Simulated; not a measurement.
# Calculated with an electronic-structure code: Cs$_{2}$ZrF$_{6}$, settings compared

Input:

```yaml
crystal:
  lattice:
    - [3.230833, 5.595964, 0.0]
    - [-3.230833, 5.595964, 0.0]
    - [0.0, 0.0, 5.050382]
  atoms:
    - { symbol: Zr, position: [0.0, 0.0, 0.0] }
    - { symbol: F, position: [0.16, 0.68, 0.198] }
    - { symbol: F, position: [0.16, 0.16, 0.198] }
    - { symbol: F, position: [0.68, 0.16, 0.198] }
    - { symbol: F, position: [0.84, 0.32, 0.802] }
    - { symbol: F, position: [0.32, 0.84, 0.802] }
    - { symbol: F, position: [0.84, 0.84, 0.802] }
    - { symbol: Cs, position: [0.3333, 0.3334, 0.692] }
    - { symbol: Cs, position: [0.6667, 0.6666, 0.308] }
  symmetry: { tolerance: 0.0003 }
kpoints:
  mp_grid: { grid: [3, 3, 4], shift: [0, 0, 0] }
magnetization:
  spin_polarized: false
scf:
  occupations: { method: fermi_dirac }
hamiltonian:
  pseudopotentials: { kind: paw }
  xc: pbe
basis:
  ecutwfc: 420
output:
  forces: true
  stress: true
  eigenvalues: true
  write_density: true
  write_potential: true
  elf: true
  volumetric_format: npy
```

The command:

```bash
dft run input.yaml --threads 1 --pin off --max-ram 2560MiB --backend cpu --events-out ev --progress --plain --runs-dir out
```

Origin of the cell: a database entry, scaled a little.

The smearing width isn't typed, so it takes its default of 0.1 eV.

Output of this run (shortened):

```
SCF iter   1: F=—  HF=-20389.475239 eV  Δρ=6.38e-4  dr2=2.77e-4  defer=1
SCF iter   2: F=—  HF=-20389.475499 eV  Δρ=3.54e-4  dr2=8.44e-5  defer=1
SCF iter   3: F=—  HF=-20389.475492 eV  Δρ=1.66e-4  dr2=2.40e-5  defer=1
SCF iter   4: F=—  HF=-20389.475555 eV  Δρ=3.73e-5  dr2=2.34e-6  defer=1
SCF iter   5: F=—  HF=-20389.475556 eV  Δρ=9.91e-6  dr2=2.20e-7  defer=1
SCF iter   6: F=-20389.475556 eV  HF=-20389.475556 eV  Δρ=2.54e-6  dr2=9.23e-9
SCF 1 converged in 6 iterations: F = -20389.475556 eV  dr2 = 9.23e-9
SCF converged after 6 iterations
Free energy (F): -20389.475556 eV
Harris-Foulkes:  -20389.475556 eV  (|F-HF|=1.12e-8)
Internal energy: -20389.475556 eV  (E = F + TS)
E sigma→0 (E₀):  -20389.475556 eV
Fermi energy:    4.742211 eV
--- Per-component energies (eV) ---
  E_band       = -505.472474
  E_kinetic    = 1856.681261
  E_local      = -5832.490683  (includes V_loc(G=0)·N_el)
  E_nonlocal   = 574.442386
  E_hartree    = 2235.824548
  E_xc         = -992.372391
  E_vxc        = -1061.371242  (∫ρ·V_xc dr)
  E_paw        = -14287.685449  (= ΣΔE_a)
  E_vpaw       = -514.398461  (= ΣTr[D̂ρ^β])
  E_aug_tail   = 0.012343  (compensation charges beyond the density's cutoff)
  E_ewald      = -3943.887571
  E_smearing   = -0.000000  (= −TS)
  Σ components = -20389.475556   (vs F -20389.475556, Δ=0.00e0)
--- Forces (eV/Å), atoms counted from 1 ---
  atom   1  Zr     0.000000    -0.000000     0.000000
  atom   2  F     -0.493484     0.284913     0.295208
  atom   3  F      0.000000    -0.569826     0.295208
  atom   4  F      0.493484     0.284913     0.295208
  atom   5  F      0.493484    -0.284913    -0.295208
  atom   6  F     -0.493484    -0.284913    -0.295208
  atom   7  F      0.000000     0.569826    -0.295208
  atom   8  Cs     0.000000     0.000000     0.030078
  atom   9  Cs    -0.000000    -0.000000    -0.030078
  max |Σ_I F_I| component: 5.55e-17 eV/Å
--- Stress (GPa, compression-positive) ---
       -1.176325       0.000000       0.000000
        0.000000      -1.176325      -0.000000
        0.000000      -0.000000       1.626092
  P = ⅓ Tr σ = -0.2422 GPa (-2.422 kbar)
```

The same input was run again with these changes:

1. `scf.occupations.method` fermi_dirac → tetrahedron; `accuracy` default → low; `scf.mixing.algorithm` default → msr1; `scf.mixing.beta` default → 0.3
2. `scf.occupations.method` fermi_dirac → cold; `scf.occupations.width` default → 0.1; `scf.mixing.preconditioner` default → kerker
3. `kpoints.mp_grid.shift` [0, 0, 0] → [0.5, 0.5, 0.5]; `hamiltonian.hubbard` default → { sites: [{ species: Zr, l: d, u_eff: 6.0 }], double_counting: fll }
4. `scf.lower_state_search` default → standard

```csv
run,end,SCF iterations,P (GPa),max force component (eV/Å),moment (μB),ΔE(σ→0) (meV/atom)
base,converged,6,-0.24,0.570,–,0
1,converged,6,-0.24,0.570,–,0.00
2,converged,7,-0.24,0.570,–,0.00
3,converged,10,1.18,0.451,–,–
4,converged,6,-0.24,0.570,–,0.00
```

Energies are compared only where functional, datasets, charge and starting cell are the same.

Run 1: forces and stress under tetrahedra may miss the slope of the energy.
Run 3: the k mesh keeps only part of the crystal's symmetry.

Time of the base run: 7 s on 1 thread of Arm Neoverse V1 (shared host), peak memory 0.43 GiB, from the program's own first density.
